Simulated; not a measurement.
**TiSi: the effect of functional**

Crystal: TiSi.

```
Ti Si
1.0
     1.84008   -2.14549    0.00000
     1.84008    2.14549    0.00000
     0.00000    0.00000    3.85399
Ti Si
1 1
Direct
  0.50000 0.50000 0.00000
  0.00000 0.00000 0.50000
```

The cell comes from a database or a generator and needn't be the stable form of this composition.

The cell isn't the ideal one: volume scaled by 1.04.

Alike in all runs:

- Program: an electronic-structure code
- Task: single point
- Potentials or basis: all-electron LAPW, scalar-relativistic
- Cutoff: 233 eV (chosen from the basis error)
- Basis error allowed: 0.001 eV/atom
- k mesh: 10 × 10 × 7
- Occupations: fermi-dirac, width 0.05 eV
- Spin: no spin polarisation

Q: One run gave: pressure -12.3 GPa. Which functional did it use?
A. r2SCAN
B. LDA
C. PBEsol

A: B.

```csv
functional,pressure (GPa)
LDA,-12.3
PBEsol,-9.0
r2SCAN,-6.8
```

Time and hardware: 3 timed runs behind this (inputs of 2 atoms) needed 11 to 18 s of wall time each, on one thread of Intel Xeon Platinum 8488C (Sapphire Rapids). The hosts were shared, and the program was a development build.
